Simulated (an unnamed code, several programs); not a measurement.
NaNbSe2 (P6_3/mmc) from a database of computed structures, relaxed with r2SCAN in the unnamed code (plane waves, PAW): space group P6_3/mmc (No. 194), hexagonal; a = 3.566 Å, c = 14.840 Å in the conventional setting, 20.43 Å³ an atom. Around Na lie 6 Se at 2.92 Å; around Nb lie 6 Se at 2.63 Å; around Se lie 3 Nb at 2.63 Å and 3 Na at 2.92 Å. The cell was then scaled with its shape and fractional coordinates held, which makes it stiffer than a relaxed compression. No spin polarisation and no zero-point or thermal motion.

```tsv
V (Å³/atom)	E (meV/atom)
19.201	23.66
20.426	0.00
21.039	5.01
21.652	19.03
```

Problem. Pass a cubic E = c₀ + c₁u + c₂u² + c₃u³, with u = V − 20.579 Å³, through these points.

Solution. c₀ = 0.32, c₁ = +4.179, c₂ = 13.659, c₃ = -1.2102 (meV and Å³).

Problem. Where is the minimum, and what bulk modulus follows?

Solution. dE/du = 0 at u = -0.150, so V₀ = 20.43 Å³. B = V₀ d²E/dV² = 20.43 × (2c₂ + 6c₃u) = 20.43 × 28.407 = 580 meV/Å³, and 1 meV/Å³ is 0.16022 GPa: 93 GPa. A third-order Birch-Murnaghan fit to all five points gives 20.43 Å³ and 92 GPa.

Problem. Predict the energy and the pressure at the withheld volume, 19.814 Å³.

Solution. With u = -0.765: E ≈ 5.66 meV and P = −dE/dV ≈ +3.02 GPa. The run gives 5.59 meV and, from its stress, +3.00 GPa.

Cost: 5 of the runs behind this (r2SCAN single point; inputs of 8 atoms) took 16 to 30 s of wall time each (median 20 s), on 2 threads of AMD EPYC 7R43 (Zen 3). Launch command: `dft run input.yaml --threads 2 --pin off --max-ram 3686MiB --backend cpu --events-out ev --progress --plain --runs-dir out`. The hosts were shared, so the times are rough. The unnamed code was a development build.
